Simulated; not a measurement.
Runs of the program on TiMo. The structure is orthorhombic, space group Cmmm (No. 65). Conventional cell: a = 3.187 Å, b = 4.721 Å, c = 4.251 Å, α = 90.00°, β = 90.00°, γ = 90.00°. Mo (site symmetry mmm) has 4 Ti at 2.66 Å and 4 Mo at 2.85 Å as nearest neighbours. Ti (site symmetry mmm) is surrounded by 4 Mo at 2.66 Å and 4 Ti at 2.85 Å. The cell comes from a database or a generator and needn't be the stable form of this composition.

```csv
task,level,spin,cell,k mesh,gap on the mesh (eV),pressure (GPa)
relaxation of cell and atoms,PBE0,off,relaxed,5 × 5 × 3,none,0.0
single point,PBE0,"SOC, no magnetisation",as given,4 × 4 × 3,none,(a)
single point,PBE0,off,as given,5 × 5 × 3,none,-4.7
single point,PBEsol0,off,as given,5 × 5 × 3,none,-9.3
```

Alike in all rows: potentials or basis built-in PAW; cutoff (eV) 420; smearing fermi-dirac 0.05 eV; the mesh is coarse, so values aren't converged.

Task: Estimate the missing entries.

Result: (a) -4.8.

Caveats: all runs use coarse meshes; the PAW data sets come from PBE, with cores solved anew for the run's functional, which leaves a small shift of forces and pressure; the thresholds are loose for stress (some runs); the plane-wave basis is chosen anew once the cell has moved, so the energies of steps on either side of that aren't comparable (some runs).

A k mesh can miss the band edges, and rows without SOC leave out spin-orbit coupling on Mo.

A gap of «none» marks a metal or a gap under the smearing width.

Wall time of the runs with 2 atoms in the input: PBEsol0 single point, 9.3 s; PBE0 single point, 28 s; PBE0 single point with spin-orbit coupling, 31 s; PBE0 cell relaxation, 1.8 min. They ran on one NVIDIA H100 GPU, with 2 threads of AMD EPYC 7R13 (Zen 3). Each time covers all that its run computed. The hosts were shared, so the times are rough. The program was a development build.
